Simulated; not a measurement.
Ti5Si3 — Ti-49 nuclear quadrupole resonance

Cell: a structure deposited in the COD whose atoms were relaxed with PBE, the cell held.

Space group P6_3/mcm (No. 193); a = 7.4650, c = 5.1620 Å, γ = 120.00°.

| site | Wyckoff | site symmetry | x | y | z |
| --- | --- | --- | --- | --- | --- |
| Ti1 | 4d | 3.2 | 0.3333 | 0.6667 | 0.0000 |
| Ti5 | 6g | m2m | 0.2507 | 0.0000 | 0.2500 |
| Si | 6g | m2m | 0.6083 | 0.0000 | 0.2500 |

One atom of each set is listed.

Level of theory: DFT, PBE, plane waves and PAW, scalar-relativistic, 420 eV cutoff, Γ-centred 6×6×7 k-points, Fermi–Dirac smearing 0.05 eV.

Ti-49: I = 7/2, Q = 247.0 mb (year-2017 value). Static lattice, zero field.

(1) Predict the zero-field Ti-49 lines of each site.

(2) And for ⁴⁷Ti (I = 5/2, Q = 302.0 mb) on Ti5?

Results:

(1) For I = 7/2 and η = 0 the lines are |C_Q|/14 times 1, 2 and 3; η shifts the lowest up most.

| site | atoms | V_zz (10²¹ V/m²) | C_Q (MHz) | η | line frequencies (MHz) |
| --- | --- | --- | --- | --- | --- |
| Ti1 | 4 | -1.25 | -7.47 | 0.00 | 0.534, 1.07, 1.60 |
| Ti5 | 6 | -3.79 | -22.6 | 0.21 | 1.86, 3.16, 4.83 |

(2) C_Q scales with Q to -27.7 MHz, with lines at 4.35, 8.23 MHz.

An axis of threefold or higher order runs through Ti1, so V_zz lies along it and η is zero.

With no gap above 0.1 eV, as in a metal, the gradients converge slowly in k; expect changes of a tenth or more on a denser mesh.

The run behind this (16 atoms in its input) took 17 s on 4 threads of AMD EPYC 9R45 (Zen 5), with a peak memory of 1.2 GiB. The command was `dft run input.yaml --threads 4 --pin off --max-ram 8192MiB --backend cpu --events-out ev --progress --plain --runs-dir out`. The host was shared, and the program was a development build.
